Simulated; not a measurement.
# K₃AlH₆ — electric field gradients

The cell is a computed structure from the Materials Project (it need not be an observed phase), atoms as given.

```xyz
20
Lattice="5.9751 0.0000 0.0000 0.0000 6.0124 0.0000 -5.8917 0.0000 8.4809" Properties=species:S:1:pos:R:3 pbc="T T T"
K     2.9876    3.0062    0.0000
K     0.0417    0.0000    4.2405
K    -2.9617    0.1702    6.3527
K     0.0993    3.1764    6.3687
K     3.0451    5.8422    2.1282
K    -0.0158    2.8360    2.1122
Al   -2.9458    3.0062    4.2405
Al    0.0000    0.0000    0.0000
H    -1.9513    1.5739    3.9371
H     4.9806    4.5801    0.3033
H     2.0348    4.4386    4.5438
H    -4.8972    1.4324    8.1776
H     4.5646    1.0289    0.2466
H    -1.5353    4.0351    3.9938
H    -4.4812    4.9835    8.2343
H     1.6188    1.9773    4.4871
H     0.3695    0.1170    1.7214
H     2.6598    3.1232    2.5190
H    -0.2860    5.8954    6.7595
H    -2.5764    2.8892    5.9619
```

Sites (sets of like atoms) are named by element and the number of their first atom in this list.

Level of theory: DFT, PBE, plane waves and PAW, scalar-relativistic, 420 eV cutoff, Γ-centred 6×5×4 k-points, Fermi–Dirac smearing 0.02 eV.

V_zz is the principal component of the electric field gradient with the largest magnitude, η = (V_xx − V_yy)/V_zz and C_Q = eQV_zz/h. Directions are in the Cartesian axes of the cell vectors above, for the atom listed; none is given where the gradient is under 0.02 or η is above 0.95.

Task: What field gradients does the calculation give at each kind of site?

Result: 

```tsv
site	first atom	first shell	V_zz (10²¹ V/m²)	η	direction of V_zz (x, y, z)
K1	1	6 H at 2.54–2.56 Å	0.19	0.99	–
K3	3	8 H at 2.70–3.01 Å	-0.65	0.84	0.67 0.68 -0.29
Al	7	6 H at 1.76–1.77 Å	-0.13	0.96	–
H9	9	1 Al at 1.77 Å; also 4 K at 2.56–2.97 Å	0.62	0.03	-0.57 0.80 0.16
H13	13	1 Al at 1.76 Å; also 4 K at 2.54–3.01 Å	0.63	0.04	0.79 -0.60 -0.13
H17	17	1 Al at 1.76 Å; also 3 K at 2.54–2.77 Å	0.63	0.05	0.19 0.06 0.98
```

At H9, H13 and H17 V_zz points along its bond to Al (within 2°) in each case.

Where η is near 1 the sign of V_zz means little.

Hardware: 1 thread of Intel Xeon 6975P-C (Granite Rapids) (x86_64; 32 cores open to the job, memory cap 2.5 GiB, no GPU), a shared host with a load of 0.3 a core. Wall time 25 s, CPU time 25 s, peak memory 0.84 GiB.
